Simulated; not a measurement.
## P2O5 with nitrogen replacing O: gradients before and after relaxing the atoms

Start: a supercell of P2O5 (space group Pnma) built from a structure deposited in the COD, with all atoms left at the host's positions.

```cif
data_P16NO39
_symmetry_space_group_name_H-M 'Cm'
_symmetry_Int_Tables_number 8
_cell_length_a 14.3600
_cell_length_b 9.8800
_cell_length_c 11.6938
_cell_angle_alpha 90.000
_cell_angle_beta 127.879
_cell_angle_gamma 90.000
loop_
_atom_site_label
_atom_site_type_symbol
_atom_site_symmetry_multiplicity
_atom_site_Wyckoff_symbol
_atom_site_fract_x
_atom_site_fract_y
_atom_site_fract_z
P1 P 2 a 0.4003 0.0000 0.2589
P2 P 2 a 0.9003 0.0000 0.2589
P3 P 4 b 0.8497 0.2500 0.7411
P5 P 2 a 0.1085 0.5000 0.7589
P6 P 2 a 0.1086 0.0000 0.7589
P7 P 4 b 0.6415 0.2500 0.2411
P9 P 2 a 0.5028 0.5000 0.0989
P10 P 2 a 0.5028 0.0000 0.0989
P11 P 4 b 0.2472 0.2500 0.9011
P13 P 2 a 0.3461 0.0000 0.5989
P14 P 2 a 0.8461 0.0000 0.5989
P15 P 4 b 0.9039 0.2500 0.4011
O17 O 2 a 0.2710 0.0000 0.1372
O18 O 2 a 0.7710 0.0000 0.1372
O19 O 4 b 0.9790 0.2500 0.8628
O21 O 2 a 0.1162 0.5000 0.6372
O22 O 2 a 0.1162 0.0000 0.6372
O23 O 4 b 0.6338 0.2500 0.3628
O25 O 2 a 0.4863 0.5000 0.2191
O26 O 2 a 0.4863 0.0000 0.2191
O27 O 4 b 0.2637 0.2500 0.7809
O29 O 2 a 0.9828 0.5000 0.7191
O30 O 2 a 0.9828 0.0000 0.7191
O31 O 4 b 0.7672 0.2500 0.2809
O33 O 4 b 0.9478 0.1254 0.3622
O34 O 4 b 0.4477 0.1254 0.3622
O35 O 4 b 0.8023 0.3754 0.6378
O36 O 4 b 0.8022 0.8754 0.6378
O37 O 4 b 0.1645 0.3746 0.8622
O38 O 4 b 0.1644 0.8746 0.8622
O39 O 4 b 0.0856 0.1246 0.1378
O40 O 4 b 0.5856 0.1246 0.1378
N N 2 a 0.3930 0.0000 0.9470
O50 O 2 a 0.3930 0.5000 0.9470
O51 O 4 b 0.3570 0.7500 0.0530
O53 O 2 a 0.8040 0.5000 0.4470
O54 O 2 a 0.8040 0.0000 0.4470
O55 O 4 b 0.9460 0.2500 0.5530
```

One atom of each set is listed; the run and its k-mesh use a cell of 56 atoms with edges of 8.72, 11.69, 10.47 Å.

All values are calculated (DFT, PBE, plane waves and PAW, scalar-relativistic, 420 eV cutoff, Γ-centred 3×3×3 k-points, Fermi–Dirac smearing 0.01 eV, cell charge -1), not measured.

The largest force at the start is 5.6 eV/Å. Relaxing the ions at fixed cell moves them by 0.234 Å at most (atom 49, N) and 0.088 Å rms.

```
site  moved (Å)                 first shell before                  first shell after  V_zz before (10²¹ V/m²)  η before
  P7      0.070                 4 O at 1.49–1.56 Å                 4 O at 1.46–1.61 Å                    -5.06      0.33
 P10      0.221  1 N at 1.48 Å, 3 O at 1.56–1.57 Å  1 N at 1.50 Å, 3 O at 1.66–1.67 Å                    -7.55      0.08
 O17      0.079                      1 P at 1.49 Å                      1 P at 1.46 Å                     9.20      0.06
 O19      0.064                      1 P at 1.49 Å                      1 P at 1.45 Å                     9.43      0.18
 O22      0.094                      1 P at 1.49 Å                      1 P at 1.45 Å                     9.36      0.02
 O23      0.095                      1 P at 1.49 Å                      1 P at 1.46 Å                     9.02      0.13
 O26      0.106          2 P at 1.56 Å, angle 148°     2 P at 1.57–1.67 Å, angle 136°                    15.43      0.04
 O40      0.096     2 P at 1.56–1.57 Å, angle 141°     2 P at 1.56–1.66 Å, angle 140°                    14.42      0.24
   N      0.234                      1 P at 1.48 Å                      1 P at 1.50 Å                     2.45      0.43
 O51      0.063                      1 P at 1.48 Å                      1 P at 1.46 Å                     9.74      0.23
```

**Question.** What are V_zz and η after the relaxation?

**Answer.** 

```tsv
site	V_zz after	η after	change of V_zz
P7	-6.22	0.33	-1.16
P10	-6.87	0.00	+0.68
O17	7.54	0.06	-1.66
O19	7.64	0.21	-1.79
O22	7.68	0.05	-1.68
O23	7.54	0.20	-1.48
O26	14.23	0.33	-1.20
O40	15.01	0.28	+0.59
N	3.07	0.19	+0.62
O51	8.74	0.24	-1.00
```

The largest change of V_zz is on O19, from 9.43 to 7.64. The whole tensor moves most on O26, by 3.97 along its most changed direction. In per cent, |V_zz| changes by -9 to +23 on P, -19 to +4 on O, +25 on N (all sites that start above 0.5). Where |V_zz| stays above 0.1, η moves most on O26, from 0.04 to 0.33. The table leaves out 28 of the 38 sites, with |V_zz| up to 15.72; their tensors move by 1.96 at most along any direction. The statements above cover all sites. The host's own positions weren't relaxed first, so part of the change far from the defect can be the host's relaxation.

The defect repeats with the cell of 56 atoms, so it feels its images: sites between two images don't show the values beside a lone defect, and zeros or small values of η there can come from the images' arrangement. O and P carry a gradient in the pure host already, so the values there aren't the defect's effect alone. A uniform background compensates the cell's charge.
Before: Forces reach 4.0 eV/Å even beyond 5.5 Å from the defect, so the host's positions may themselves be off equilibrium. The neighbours have not yet relaxed around the defect (largest force 5.6 eV/Å), so the values at and beside it are those of a strained start, not of the defect in a real crystal.
After: The relaxation keeps the site symmetry m of the start, so the impurity can move only within its mirror plane; a start off the site could end lower.

Run times: of two timed runs behind this (inputs of 56 atoms), the shorter took 50 s of wall time and the longer 3.6 min, on 4 threads of Intel Xeon 6975P-C (Granite Rapids). Launch command: `dft run input.yaml --threads 4 --pin off --max-ram 8192MiB --backend cpu --events-out ev --progress --plain --runs-dir out`. The machines were shared with other jobs. The program was a development build.
